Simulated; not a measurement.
# NbB2 (P6/mmm): a series of runs

One crystal, NbB2, is run at these levels: r2SCAN; tasks: relaxation of cell and atoms.

Program: an electronic-structure code. These are calculated values, not measurements. Logs are shortened: lines on timing, memory, paths and dates and some standing lists are left out, and cuts for length are marked.

**1. Starting point**

The structure is hexagonal, space group P6/mmm (No. 191). Conventional cell: a = 3.086 Å, b = 3.086 Å, c = 3.306 Å, α = 90.00°, β = 90.00°, γ = 120.00°. Nb (site symmetry 6/mmm) has 12 B at 2.43 Å as nearest neighbours. Around B (site symmetry -6m2) lie 3 B at 1.78 Å.

**2. Relaxation of cell and atoms, r2SCAN**

input.yaml

```yaml
crystal:
  lattice:
    - [3.086, 0.0, 0.0]
    - [-1.543, 2.6725543961, 0.0]
    - [0.0, 0.0, 3.306]
  atoms:
    - { symbol: Nb, position: [0.0, 0.0, 0.0] }
    - { symbol: B, position: [0.6666666667, 0.3333333333, 0.5] }
    - { symbol: B, position: [0.3333333333, 0.6666666667, 0.5] }
hamiltonian:
  xc: r2scan
  pseudopotentials: { kind: paw }
kpoints:
  mp_grid: { grid: [10, 10, 8] }
scf:
  occupations: { method: fermi_dirac, width: 0.05 }
output:
  forces: true
  stress: true
  eigenvalues: true
relax:
  f_tol: 0.01
  max_steps: 40
  cell: { stress_tol: 0.05 }
```

Potentials or basis: built-in PAW.

The run is started by

```bash
> dft run input.yaml --threads 2 --pin off --max-ram 5632MiB --backend cpu --events-out ev --progress --plain --runs-dir out
```

Output:

```text
Warning: RAYON_NUM_THREADS=2 ignored (pool sized by the plan → 2); use --threads N
Engine: dft, aarch64-unknown-linux-gnu
Pseudopotentials: kind: paw
Pseudopotential: Nb, paw, valence charge 13, recommended cutoff 500 eV (meta_gga), Nb.paw
Pseudopotential: B, paw, valence charge 3, recommended cutoff 500 eV (meta_gga), B.paw
Functional definition: r2SCAN
  parameter k0 = 0.174
  parameter k1 = 0.065
  parameter a1 = 4.9479
  exchange = r2scan_x(k0 = k0, k1 = k1, a1 = a1)
  correlation = r2scan_c
Crystal: 3 atoms, lattice volume = 27.266 Å³
Basis set: ecut = 500 eV, 721 PW (Γ), exchange–correlation on 96×96×100 points (64 copies of the dense FFT grid, shifted against one another)
Bands: 14, of which v1, the nominal top of the filled ones, is band 10 counted from 1 (9 counted from 0)
Symmetry: 24 space group operations
Space group: P6/mmm (ITA 191), of the structure as read, at distance tolerance 3.0e-5 Å
k-points: 70 of 800
Non-local potential: Nb, projectors of the file, l = 0: 3, l = 1: 2, l = 2: 2, l = 3: 1
Non-local potential: B, projectors of the file, l = 0: 2, l = 1: 2, l = 2: 1
PAW form: soft (Blöchl's): semilocal exchange-correlation on the pseudo side does not see the compensation charge
PAW frozen core: Nb, regenerated for the run's functional (the file was generated under x = pbe(κ = 0.804, μ = 0.2195149727645171), c = pbe(β = 0.06672455060314922))
PAW frozen core: B, regenerated for the run's functional (the file was generated under x = pbe(κ = 0.804, μ = 0.2195149727645171), c = pbe(β = 0.06672455060314922))
PAW one-centre angular grid: Nb, 590 points (default); XC on 160 Gauss nodes
PAW one-centre angular grid: B, 302 points (default); XC on 160 Gauss nodes
Initial density: superposition of atomic densities (neutral atoms: chi_scale 0, normalization atom), corrected by the library's trained network
Initial wavefunctions: pseudopotential atomic-orbital guess
Functional: x = r2scan, c = r2scan; τ floored in thin density (d = 2e-4 eV/Å³)
SCF iter   1: F=—  HF=-4878.958434 eV  |F-HF|=—  |Δ(HF+E_count)|=         —  Δρ=7.47e-3  dr2=8.29e-3  dr2_τ=2.82e-1  ethr=1.77e-3  ⟨swp⟩=5.9  Hψ=5606  notcnv=0
preconditioner: auto → none  [metal: Δε(μ)=0.119 eV  Ē_g=10.032 eV  σ=0.050 eV  W_gap=0.42  n_scr=8 (ndim 8)  ℏωp=23.6 eV  f_vac=0.000  D(μ)=1.18/eV (n_scr^D=8)  sad-step TF]
SCF iter   2: F=—  HF=-4878.998459 eV  |F-HF|=—  |Δ(HF+E_count)|=   4.00e-2  Δρ=4.93e-3  dr2=3.11e-3  dr2_τ=1.88e-4  ethr=4.36e-5  ⟨swp⟩=2.0  Hψ=2280  notcnv=0  defer=12
SCF iter   3: F=—  HF=-4878.998885 eV  |F-HF|=—  |Δ(HF+E_count)|=   4.26e-4  Δρ=2.02e-3  dr2=2.22e-3  dr2_τ=1.60e-4  ethr=1.63e-5  ⟨swp⟩=2.1  Hψ=1499  notcnv=0  defer=12
SCF iter   4: F=—  HF=-4878.998300 eV  |F-HF|=—  |Δ(HF+E_count)|=   5.84e-4  Δρ=4.93e-4  dr2=4.80e-5  dr2_τ=1.03e-5  ethr=1.17e-5  ⟨swp⟩=2.2  Hψ=1338  notcnv=0  defer=12
SCF iter   5: F=—  HF=-4878.998304 eV  |F-HF|=—  |Δ(HF+E_count)|=   3.82e-6  Δρ=1.21e-4  dr2=2.35e-6  dr2_τ=4.96e-7  ethr=2.53e-7  ⟨swp⟩=2.3  Hψ=1481  notcnv=0  defer=12
SCF iter   6: F=—  HF=-4878.998305 eV  |F-HF|=—  |Δ(HF+E_count)|=   1.26e-6  Δρ=4.56e-5  dr2=2.48e-7  dr2_τ=2.79e-8  ethr=1.24e-8  ⟨swp⟩=2.7  Hψ=1567  notcnv=0  defer=12
SCF iter   7: F=-4878.998305 eV  HF=-4878.998305 eV  |F-HF|=4.42e-9  |Δ(HF+E_count)|=   9.37e-8  Δρ=5.23e-6  dr2=3.10e-9  dr2_τ=4.96e-10  ethr=5.26e-10  ⟨swp⟩=5.0  Hψ=3563  notcnv=0
SCF 1 converged in 7 iterations: F = -4878.998305 eV  dr2 = 3.10e-9
relax step   1: F+E_penalty+E_count = -4878.99830544 eV  Δ(F+E_penalty+E_count) = +0.000e0 eV  max|allowed force component| = 1.604e-16 eV/Å  Δτ_max = 0.0000 Å  P = +4.784 GPa  Ω = 27.266 Å³  (7 SCF iters, dr2 threshold 1.00e-7 eV, accepted)
Crystal: 3 atoms, lattice volume = 27.768 Å³
Initial density: handed on by an earlier stage of this run
Initial wavefunctions: those handed on with the density
iter 1 solved again at ethr=2.10e-5 eV; its pass at ethr=3.10e-3 eV (dr2=3.99e-3 eV) is discarded
SCF iter   1: F=—  HF=-4878.996036 eV  |F-HF|=—  |Δ(HF+E_count)|=         —  Δρ=2.64e-3  dr2=3.99e-3  dr2_τ=5.25e-3  ethr=2.10e-5  ⟨swp⟩=1.4  Hψ=6179  notcnv=0
preconditioner: auto → none  [metal: Δε(μ)=0.060 eV  Ē_g=9.827 eV  σ=0.050 eV  W_gap=0.28  n_scr=8 (ndim 8)  ℏωp=23.4 eV  f_vac=0.000  D(μ)=1.24/eV (n_scr^D=8)]
SCF iter   2: F=—  HF=-4879.004232 eV  |F-HF|=—  |Δ(HF+E_count)|=   8.20e-3  Δρ=1.57e-3  dr2=9.22e-4  dr2_τ=2.54e-4  ethr=2.10e-5  ⟨swp⟩=2.0  Hψ=1924  notcnv=0
SCF iter   3: F=—  HF=-4879.004035 eV  |F-HF|=—  |Δ(HF+E_count)|=   1.97e-4  Δρ=5.82e-4  dr2=7.93e-5  dr2_τ=6.74e-6  ethr=4.85e-6  ⟨swp⟩=2.4  Hψ=1418  notcnv=0
SCF iter   4: F=—  HF=-4879.004047 eV  |F-HF|=—  |Δ(HF+E_count)|=   1.22e-5  Δρ=1.75e-4  dr2=1.47e-5  dr2_τ=9.23e-7  ethr=4.17e-7  ⟨swp⟩=2.2  Hψ=1453  notcnv=0
SCF iter   5: F=—  HF=-4879.004044 eV  |F-HF|=—  |Δ(HF+E_count)|=   2.79e-6  Δρ=5.67e-5  dr2=1.42e-6  dr2_τ=9.01e-9  ethr=7.72e-8  ⟨swp⟩=1.8  Hψ=1142  notcnv=0
SCF iter   6: F=-4879.004044 eV  HF=-4879.004044 eV  |F-HF|=1.45e-9  |Δ(HF+E_count)|=   3.04e-7  Δρ=5.54e-6  dr2=4.58e-9  dr2_τ=1.59e-9  ethr=1.58e-9  ⟨swp⟩=5.2  Hψ=4186  notcnv=0
SCF 2 converged in 6 iterations: F = -4879.004044 eV  dr2 = 4.58e-9
relax step   2: F+E_penalty+E_count = -4879.00404407 eV  Δ(F+E_penalty+E_count) = -5.739e-3 eV  max|allowed force component| = 2.961e-16 eV/Å  Δτ_max = 0.0000 Å  P = -0.681 GPa  Ω = 27.768 Å³  energy of the carried Pulay correction = -2.302e-4 eV  (6 SCF iters, dr2 threshold 3.00e-7 eV, accepted)
Crystal: 3 atoms, lattice volume = 27.697 Å³
iter 1 solved again at ethr=3.63e-7 eV; its pass at ethr=3.10e-3 eV (dr2=6.90e-5 eV) is discarded
SCF iter   1: F=—  HF=-4879.004187 eV  |F-HF|=—  |Δ(HF+E_count)|=         —  Δρ=4.02e-4  dr2=7.13e-5  dr2_τ=2.07e-4  ethr=3.63e-7  ⟨swp⟩=2.3  Hψ=6139  notcnv=0
preconditioner: auto → none  [metal: Δε(μ)=0.092 eV  Ē_g=9.881 eV  σ=0.050 eV  W_gap=0.38  n_scr=8 (ndim 8)  ℏωp=23.4 eV  f_vac=0.000  D(μ)=1.21/eV (n_scr^D=8)]
SCF iter   2: F=—  HF=-4879.004426 eV  |F-HF|=—  |Δ(HF+E_count)|=   2.39e-4  Δρ=2.13e-4  dr2=1.12e-5  dr2_τ=3.05e-6  ethr=3.63e-7  ⟨swp⟩=2.0  Hψ=1653  notcnv=0
SCF iter   3: F=—  HF=-4879.004425 eV  |F-HF|=—  |Δ(HF+E_count)|=   6.37e-7  Δρ=1.02e-4  dr2=1.62e-6  dr2_τ=1.97e-7  ethr=5.91e-8  ⟨swp⟩=2.4  Hψ=1443  notcnv=0
SCF iter   4: F=-4879.004426 eV  HF=-4879.004426 eV  |F-HF|=9.97e-8  |Δ(HF+E_count)|=   6.90e-7  Δρ=4.30e-5  dr2=2.14e-7  dr2_τ=4.86e-8  ethr=1.58e-9  ⟨swp⟩=5.2  Hψ=4505  notcnv=0
SCF 3 converged in 4 iterations: F = -4879.004426 eV  dr2 = 2.14e-7
relax step   3: F+E_penalty+E_count = -4879.00442621 eV  Δ(F+E_penalty+E_count) = -3.821e-4 eV  max|allowed force component| = 6.661e-16 eV/Å  Δτ_max = 0.0000 Å  P = +0.000 GPa  Ω = 27.697 Å³  energy of the carried Pulay correction = -1.965e-4 eV  (4 SCF iters, dr2 threshold 3.00e-7 eV, accepted)
Crystal: 3 atoms, lattice volume = 27.696 Å³
iter 1 solved again at ethr=8.70e-9 eV; its pass at ethr=3.10e-3 eV (dr2=1.65e-6 eV) is discarded
SCF iter   1: F=—  HF=-4879.004429 eV  |F-HF|=—  |Δ(HF+E_count)|=         —  Δρ=1.01e-4  dr2=2.05e-6  dr2_τ=3.84e-6  ethr=8.70e-9  ⟨swp⟩=2.4  Hψ=6134  notcnv=0
preconditioner: auto → none  [metal: Δε(μ)=0.103 eV  Ē_g=9.879 eV  σ=0.050 eV  W_gap=0.41  n_scr=8 (ndim 8)  ℏωp=23.4 eV  f_vac=0.000  D(μ)=1.21/eV (n_scr^D=8)]
SCF iter   2: F=—  HF=-4879.004432 eV  |F-HF|=—  |Δ(HF+E_count)|=   2.95e-6  Δρ=4.34e-5  dr2=2.43e-7  dr2_τ=4.51e-8  ethr=8.70e-9  ⟨swp⟩=2.0  Hψ=1556  notcnv=0
SCF iter   3: F=—  HF=-4879.004432 eV  |F-HF|=—  |Δ(HF+E_count)|=   1.36e-7  Δρ=2.48e-5  dr2=9.31e-8  dr2_τ=1.30e-8  ethr=1.28e-9  ⟨swp⟩=2.1  Hψ=1491  notcnv=0
SCF iter   4: F=-4879.004432 eV  HF=-4879.004432 eV  |F-HF|=4.79e-10  |Δ(HF+E_count)|=   3.73e-8  Δρ=8.00e-6  dr2=1.27e-8  dr2_τ=1.43e-9  ethr=1.30e-10  ⟨swp⟩=3.0  Hψ=3860  notcnv=0
SCF 4 converged in 4 iterations: F = -4879.004432 eV  dr2 = 1.27e-8
relax step   4: F+E_penalty+E_count = -4879.00443231 eV  Δ(F+E_penalty+E_count) = -6.105e-6 eV  max|allowed force component| = 7.340e-16 eV/Å  Δτ_max = 0.0000 Å  P = +0.004 GPa  Ω = 27.696 Å³  energy of the carried Pulay correction = -1.954e-4 eV  (4 SCF iters, dr2 threshold 2.47e-8 eV, accepted)
Initial wavefunctions: pseudopotential atomic-orbital guess (no wavefunctions were taken with the density)
iter 1 solved again at ethr=6.49e-9 eV; its pass at ethr=3.10e-3 eV (dr2=1.23e-6 eV) is discarded
SCF iter   1: F=—  HF=-4879.004639 eV  |F-HF|=—  |Δ(HF+E_count)|=         —  Δρ=4.74e-5  dr2=7.51e-8  dr2_τ=6.20e-7  ethr=6.49e-9  ⟨swp⟩=3.6  Hψ=8586  notcnv=0
preconditioner: auto → none  [metal: Δε(μ)=0.104 eV  Ē_g=9.880 eV  σ=0.050 eV  W_gap=0.41  n_scr=8 (ndim 8)  ℏωp=23.4 eV  f_vac=0.000  D(μ)=1.21/eV (n_scr^D=8)]
SCF iter   2: F=—  HF=-4879.004639 eV  |F-HF|=—  |Δ(HF+E_count)|=   4.21e-7  Δρ=2.38e-5  dr2=1.92e-8  dr2_τ=2.77e-8  ethr=3.95e-10  ⟨swp⟩=2.9  Hψ=1659  notcnv=0
SCF iter   3: F=—  HF=-4879.004639 eV  |F-HF|=—  |Δ(HF+E_count)|=   1.31e-7  Δρ=7.56e-6  dr2=9.89e-9  dr2_τ=1.89e-9  ethr=1.01e-10  ⟨swp⟩=2.3  Hψ=1452  notcnv=0
SCF iter   4: F=—  HF=-4879.004639 eV  |F-HF|=—  |Δ(HF+E_count)|=   8.89e-9  Δρ=8.13e-7  dr2=1.28e-10  dr2_τ=2.03e-11  ethr=5.21e-11  ⟨swp⟩=2.2  Hψ=1393  notcnv=0
SCF iter   5: F=-4879.004639 eV  HF=-4879.004639 eV  |F-HF|=2.00e-11  |Δ(HF+E_count)|=  8.19e-11  Δρ=3.34e-7  dr2=1.08e-11  dr2_τ=2.74e-12  ethr=1.00e-12  ⟨swp⟩=5.9  Hψ=4081  notcnv=0
SCF 5 converged in 5 iterations: F = -4879.004639 eV  dr2 = 1.08e-11
relax step   5: F+E_penalty+E_count = -4879.00463946 eV  Δ(F+E_penalty+E_count) = -2.072e-4 eV  max|allowed force component| = 6.785e-16 eV/Å  Δτ_max = 0.0000 Å  P = +0.010 GPa  Ω = 27.696 Å³  stress off target by 1.25e-2 GPa  SCF on the basis re-selected at this cell (its energy is not comparable with the rows above)  (5 SCF iters)
basis re-selected at this cell: Δ(F+E_penalty+E_count) = -2.072e-4 eV, ΔP = +0.006 GPa vs the last step (what re-selecting the basis moved, of the pressure what is left beyond the Pulay correction that the steps carried, after the strain that the cell walked since its last selection, with what the two solves' SCF thresholds leave and, on support functions, any second-order correction that the steps lacked; it is no measure of the basis error at this ecutwfc). This SCF's stress stands 1.25e-2 GPa from its target on what of the cell is left free (relax.cell.stress_tol is 5.00e-2 GPa) and its largest allowed force component is 6.78e-16 eV/Å (relax.f_tol is 1.00e-2 eV/Å): within both
SCF converged after 5 iterations
Free energy (F): -4879.004639 eV
Harris-Foulkes:  -4879.004639 eV  (|F-HF|=2.00e-11)
Internal energy: -4878.995167 eV  (E = F + TS)
E sigma→0 (E₀):  -4878.999903 eV
Entropy (-TS):   -0.009472 eV (-3.157 meV/atom)
Fermi energy:    18.541420 eV
--- Per-component energies (eV) ---
  E_band       = -32.851019
  E_kinetic    = 496.094048
  E_local      = -704.942543  (includes V_loc(G=0)·N_el)
  E_nonlocal   = 139.595459
  E_hartree    = 226.872993
  E_xc         = -235.077947
  E_vxc        = -322.866840  (∫ρ·V_xc dr)
  E_paw        = -3250.006301  (= ΣΔE_a)
  E_vpaw       = -113.238687  (= ΣTr[D̂ρ^β])
  E_aug_tail   = 0.000002  (compensation charges beyond the density's cutoff)
  E_vtau       = 18.761569  (kinetic-family band-sum trace: ∫τ·v_τ [+ j·A + Jᵃ·Aᵃ] dr)
  E_ewald      = -1551.301562
  E_core_change = -0.229315  (= ΣΔE_core)
  E_smearing   = -0.009472  (= −TS)
  E_closure    = 0.000000  (closes the sum)
  Σ components = -4879.004639   (vs F -4879.004639, Δ=0.00e0)
--- Forces (eV/Å), atoms counted from 1 ---
  atom   1  Nb    -0.00000000    -0.00000000     0.00000000
  atom   2  B      0.00000000     0.00000000     0.00000000
  atom   3  B     -0.00000000    -0.00000000    -0.00000000
  max |Σ_I F_I| component: 1.11e-16 eV/Å
--- Stress (GPa, compression-positive) ---
        0.009231       0.000000      -0.000000
        0.000000       0.009231      -0.000000
       -0.000000      -0.000000       0.012546
  P = ⅓ Tr σ = 0.0103 GPa (0.103 kbar)
--- Band table (eV; the first three rows and the last of 70) ---
  k-point 0: bands = ["-39.1319", "-14.6036", "-14.1262", "-14.1262", "3.3148", "14.0491", "14.0491", "14.1228", "15.1289", "19.8763", "19.8763", "21.8676", "21.8676", "22.9835"]
  k-point 1: bands = ["-39.1284", "-14.6605", "-14.1216", "-14.1216", "3.5715", "13.0753", "14.2326", "14.2326", "16.0564", "19.0112", "19.0112", "21.3054", "21.3054", "22.9964"]
  k-point 2: bands = ["-39.1199", "-14.7953", "-14.1108", "-14.1108", "4.2690", "11.5539", "14.7757", "14.7757", "17.3632", "17.8108", "17.8108", "19.9811", "19.9811", "23.0293"]
  k-point 69: bands = ["-39.0021", "-14.7638", "-14.6835", "-14.5390", "7.2386", "8.2695", "12.0055", "13.8547", "13.9532", "20.8554", "22.9259", "23.0856", "23.5845", "24.5461"]
--- Relaxed structure (4 steps of the walk, 4 accepted, 1 SCFs on fresh bases) ---
  F+E_penalty+E_count = -4879.00463946 eV   max|allowed force component| = 6.785e-16 eV/Å   (the final SCF, on the basis selected at the relaxed cell)
  cell:  # Å, volume = 27.6957 Å³
    - [3.101548235563426, 0.0, -5.265787931630121e-34]
    - [-1.550774117781713, 2.6860195630607295, 5.25601325965771e-19]
    - [0.0, 6.50178715234173e-19, 3.3244810709082975]
  atoms:
    - { symbol: Nb, position: [-6.770156758580802e-35, -2.4021088179475348e-35, 5.795634610449096e-70] }
    - { symbol: B, position: [0.6666666666666666, 0.3333333333333333, 0.49999999999999994] }
    - { symbol: B, position: [0.3333333333333333, 0.6666666666666666, 0.49999999999999994] }
```

Run time: 11 s. Hardware: 2 threads of Arm Neoverse V1, shared host; peak memory 0.39 GiB.

What came out:

```
Free energy                            : -4879.0046 eV
Relaxed volume                         : 9.23 Å³/atom
Relaxed cell                           : a = 3.102 Å, b = 3.102 Å, c = 3.324 Å, α = 90.00°, β = 90.00°, γ = 120.00°
Space group after relaxing (to 0.05 Å) : P6/mmm (No. 191)
Energy gained by relaxing              : 2.1 meV/atom
Ionic steps                            : 5
Pressure after relaxing                : 0.0 GPa
Band gap on the k mesh                 : none (metal or under the smearing width)
```

Step by step:
```
step  energy change (eV)  largest force (eV/Å)  volume (Å³)
   1              0.0000                0.0000        27.27
   2             -0.0057                0.0000        27.77
   3             -0.0061                0.0000        27.70
   4             -0.0061                0.0000        27.70
   5             -0.0063                0.0000        27.70
```

Final structure:
```cif
data_structure
_symmetry_space_group_name_H-M 'P 1'
_symmetry_Int_Tables_number 1
_cell_length_a 3.1015
_cell_length_b 3.1015
_cell_length_c 3.3245
_cell_angle_alpha 90.000
_cell_angle_beta 90.000
_cell_angle_gamma 120.000
_cell_volume 27.70
loop_
_atom_site_label
_atom_site_type_symbol
_atom_site_fract_x
_atom_site_fract_y
_atom_site_fract_z
_atom_site_occupancy
Nb1 Nb 0.00000 0.00000 0.00000 1
B1 B 0.66667 0.33333 0.50000 1
B2 B 0.33333 0.66667 0.50000 1
```

Levels at points of the mesh, in eV from the Fermi level:
```tsv
k point	band 5	band 6	band 7	band 8	band 9	band 10	band 11	band 12	band 13	band 14
(0.00, 0.00, 0.00)	-15.23	-4.49	-4.49	-4.42	-3.41	1.33	1.33	3.33	3.33	4.44
(0.00, 0.00, -0.50)	-12.87	-9.07	-2.04	-2.04	-1.81	-1.81	-1.18	-1.18	0.71	4.54
(0.00, -0.50, 0.00)	-11.14	-10.55	-5.49	-4.62	-4.48	0.35	1.81	2.71	3.34	6.20
(0.00, -0.50, -0.50)	-12.10	-8.75	-6.55	-6.09	-3.69	2.26	3.08	3.64	5.23	5.27
```

Caveat: the plane-wave basis is chosen anew once the cell has moved, so the energies of steps on either side of that aren't comparable; the PAW data sets come from PBE, with cores solved anew for the run's functional, which leaves a small shift of forces and pressure. Zero-point motion and thermal expansion aren't in these numbers.

[end of part 1 of 2]
